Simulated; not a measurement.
# Ir: the effect of functional

Crystal: Ir.

```xyz
1
Lattice="0.0000 1.9408 1.9408 1.9408 0.0000 1.9408 1.9408 1.9408 0.0000" Properties=species:S:1:pos:R:3 pbc="T T T"
Ir    0.0000    0.0000    0.0000
```

The cell isn't the ideal one: volume scaled by 1.04.

Alike in all runs:

```yaml
Program: an electronic-structure code
Task: single point
Potentials_or_basis: all-electron LAPW, scalar-relativistic
Cutoff: 275 eV (chosen from the basis error)
Basis_error_allowed: 0.001 eV/atom
k_mesh: 12 × 12 × 12
Occupations: fermi-dirac, width 0.05 eV
Spin: no spin polarisation
```

```tsv
functional	pressure (GPa)
LDA	-19.8
PBEsol	?
r2SCAN	-10.4
```

Problem. What does the run with functional PBEsol give?

Solution. Pressure -14.4 GPa.

Wall-clock times: PBEsol single point, 15 s; LDA single point, 16 s; r2SCAN single point, 20 s. They ran on one thread of Arm Neoverse N1. Each time covers all that its run computed. The hosts were shared, and the program was a development build.
